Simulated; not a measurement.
**Te₂W (P-6m2), random displacements**

Computed with DFT PBE+D3(BJ), scalar-relativistic, plane waves, PAW. Cutoff 420 eV, Γ-centred 12×12×2 k-points, cold smearing of 0.12 eV. Spin–orbit coupling is left out, which matters for the heavy elements here. No spin polarisation. Energies are free energies at this smearing, counted from the undisturbed cell; pressure is positive in compression.

Zero of the scan (as given, not relaxed at this level; this form isn't the usual structure):

```yaml
crystal:
  lattice:
    - [3.56060, 0.00000, 0.00000]
    - [-1.78030, 3.08357, 0.00000]
    - [0.00000, 0.00000, 17.38239]
  atoms:
    - { symbol: Te, position: [0.33333, 0.66667, 0.89683] }
    - { symbol: Te, position: [0.33333, 0.66667, 0.10317] }
    - { symbol: W, position: [0.00000, 0.00000, 0.00000] }
```

The atoms are displaced (Å, in the unstrained cell):

```
atom ux uy uz
 Te1  -0.353  -0.072  -0.114
 Te2   0.271   0.148   0.094
  W3   0.083  -0.076   0.020
```

The cell is not strained.

**Question.** What are the energy change, the stress and the forces?

**Answer.** ΔE = 283.3 meV/atom; stress (xx, yy, zz, yz, xz, xy; compression positive) (-1.00, -2.06, -0.68, -0.69, -5.55, -0.19) GPa; gap on the mesh 0.89 eV.
```
atom Fx (eV/Å) Fy Fz
 Te1       2.06  -0.76   0.22
 Te2      -1.41  -1.22  -0.20
  W3      -0.64   1.98  -0.02
```

Cost: 1 run of about 2.5 core-minutes, on Intel Xeon Processor @ 2.70GHz (shared hosts).